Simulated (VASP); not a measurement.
Crystal: SnCl.

```
CELL_PARAMETERS angstrom
3.49755 0.00000 0.00000
-1.74877 3.02896 0.00000
0.00000 0.00000 10.06221
ATOMIC_POSITIONS crystal
Sn 0.66667 0.33333 0.82051
Sn 0.33333 0.66667 0.32051
Cl 0.66667 0.33333 0.55449
Cl 0.33333 0.66667 0.05449
```

The cell comes from a database or a generator and needn't be the stable form of this composition.

| Quantity | Value |
| --- | --- |
| Program | VASP 6.6.1 |
| Task | single point |
| Functional | PBE |
| Potentials or basis | VASP PAW PBE potentials, release 64 (Sn_d, Cl) |
| Cutoff | 520 eV |
| k mesh | 9 × 9 × 3 |
| Occupations | fermi-dirac, width 0.05 eV |
| Spin | no spin polarisation |

On this cell: pressure -0.3 GPa; largest force 0.103 eV/Å; band gap on the k mesh none (metal or under the smearing width).

The same run follows on a disturbed copy (atoms moved at random, drawn with an rms of 0.05 Å):

```xyz
4
Lattice="3.4975 0.0000 0.0000 -1.7488 3.0290 0.0000 0.0000 0.0000 10.0622" Properties=species:S:1:pos:R:3 pbc="T T T"
Sn    1.7195    0.9678    8.2432
Sn   -0.0183    2.0291    3.2269
Cl    1.7485    1.0871    5.6138
Cl   -0.0052    1.9957    0.5272
```

Problem. What changes?

Solution. The energy (extrapolated to zero smearing) moves by +1.0 meV/atom; pressure -0.2 GPa; largest force 0.256 eV/Å; band gap on the k mesh none (metal or under the smearing width).

Forces on the atoms (eV/Å):
```
Sn   0.007  0.012  0.017
Sn   0.006  0.005 -0.201
Cl  -0.006 -0.014 -0.072
Cl  -0.007 -0.003  0.256
```

Stress tensor (GPa, compression positive):
```
-0.17 -0.01  0.00
-0.01 -0.17 -0.01
 0.00 -0.01 -0.31
```

Of two timed runs behind this (PBE single point; inputs of 4 atoms), the shorter needed 67 s of wall time and the longer 8.7 min, on one MPI rank of Intel Xeon Platinum 8488C (Sapphire Rapids). Launch command: `mpirun -np 1 vasp_std > vasp.out`. The hosts were shared, so the times are rough.
